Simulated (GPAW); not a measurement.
Runs of GPAW 26.7.0 on InTe. It takes space group Fm-3m (No. 225, cubic). The conventional cell has a = 6.160 Å, b = 6.160 Å, c = 6.160 Å, α = 90.00°, β = 90.00°, γ = 90.00°. Around Te (site symmetry m-3m) lie 6 In at 3.08 Å. In (site symmetry m-3m) is surrounded by 6 Te at 3.08 Å. 

```tsv
task	level	potentials or basis	spin	cell	k mesh	cutoff (eV)	smearing	eigensolver	maxiter	optimizer	fmax	max steps	gap on the mesh (eV)	pressure (GPa)	relaxed volume (Å³/atom)
relaxation of cell and atoms	BLYP+D4	PAW data sets generated in the run's folder for this functional, pw	off	relaxed	8 × 8 × 8	600	fermi-dirac 0.05 eV	davidson	150	BFGS	0.02 eV/Å	60	none	0.1	(c)
relaxation of cell and atoms	BLYP	PAW data sets generated in the run's folder for this functional, pw	off	relaxed	8 × 8 × 8	600	fermi-dirac 0.05 eV	davidson	150	BFGS	0.02 eV/Å	100	none	0.0	34.05
single point	LDA	the program's PAW data sets (release 1.2.1) made for this functional, other valence, pw	off	as given	6 × 6 × 6	450	fermi-dirac 0.05 eV	-	80	-	-	-	none	-3.3	-
single point	RPBE	the program's PAW data sets (release 1.2.1) made for this functional, pw	off	as given	8 × 8 × 8	600	gaussian 0.1 eV	-	150	-	-	-	none	4.3	-
single point	LDA	the program's PAW data sets (release 1.2.1) made for this functional, pw	off	as given	8 × 8 × 8	600	gaussian 0.1 eV	-	150	-	-	-	none	(a)	-
band structure	r2SCAN	GPAW PAW data sets (gpaw-data 1.2.1), pw	off	as given	8 × 8 × 8	600	fermi-dirac 0.05 eV	-	150	-	-	-	-	(b)	-
band structure	r2SCAN	GPAW PAW data sets (gpaw-data 1.2.1), pw	SOC, no magnetisation	as given	6 × 6 × 6	600	fermi-dirac 0.05 eV	-	150	-	-	-	-	1.4	-
band structure	BLYP	PAW data sets generated in the run's folder for this functional, pw	off	as given	8 × 8 × 8	600	fermi-dirac 0.05 eV	davidson	150	-	-	-	-	6.6	-
```

Q: Estimate the missing entries.

A: (a) -1.7; (b) 1.6; (c) 30.56.

Caveats: the real-space grid changes only in steps as the cell moves (some runs); the PAW data sets were made with another functional, which shifts forces and pressure a little (some runs); spin-orbit coupling is left out, which moves the levels of the heavy elements (some runs); pairwise dispersion overbinds metals, which lowers pressure and volume (some runs); the volume moved by over 15 % at a fixed basis, so the end points are rough (some runs); the volume moved by +17 % from the deposited cell, more than functionals usually miss (some runs); the cutoff is short for stress and forces, so pressures can be off by a GPa or more (some runs).

A k mesh can miss the band edges, and rows without SOC leave out spin-orbit coupling on In, Te.

A gap of «none» marks a metal or a gap under the smearing width.

The runs don't all hold the same shells in valence.

Runs at the PBE level aren't shown here.

Wall times with 2 atoms in the input: LDA single point (2 runs), 11 to 15 s each; RPBE single point, 16 s; BLYP band structure, 54 s; BLYP+D4 cell relaxation, 81 s; BLYP cell relaxation, 97 s; r2SCAN band structure (2 runs), 3 to 3.6 min each. They ran on one thread of Arm Neoverse V1. This isn't a like-for-like benchmark. The hosts were shared with other jobs, which can slow a run.
